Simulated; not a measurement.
# What DFT gives for VP

```yaml
crystal:
  lattice:
    - [3.19580, 0.00000, 0.00000]
    - [-1.59790, 2.76765, 0.00000]
    - [0.00000, 0.00000, 6.25091]
  atoms:
    - { symbol: V, position: [0.00000, 0.00000, 0.00000] }
    - { symbol: V, position: [0.00000, 0.00000, 0.50000] }
    - { symbol: P, position: [0.33333, 0.66667, 0.25000] }
    - { symbol: P, position: [0.66667, 0.33333, 0.75000] }
```

Level: r2SCAN, no spin polarisation; 500 eV; 12×12×6 Γ-centred mesh; fermi-dirac occupations (width 0.1284 eV); the program, fixed geometry.

- Contacts: V–P at 2.42 Å: least valence density 0.25 e/Å³ and ELF 0.17 there. Both are smooth PAW fields, read partly inside the augmentation spheres.
- Stress: The pressure is -6.3 GPa (compression positive), so with the atoms held at these fractions the cell would first shrink. The principal stresses -7.7, -5.6, -5.6 GPa differ, so its shape would change too.
- Electronic structure: It is a metal, with about 2.5 states/eV a cell as the mean within 0.25 eV of the Fermi level, mostly V d (91 %).
- Formation energy: -0.88 eV an atom against the elements' usual phases (free molecules for gases, crystals otherwise, with no correction for O₂ or N₂), so it is bound against them; other compounds may still compete. Relaxing would lower it.

Origin: a database entry at a rescaled volume. Caveats: no spin polarisation, so a magnetic state may lie lower.

Time and hardware: the run behind this (4 atoms in its input) took 40 s on one thread (processor not recorded). The program was a development build.
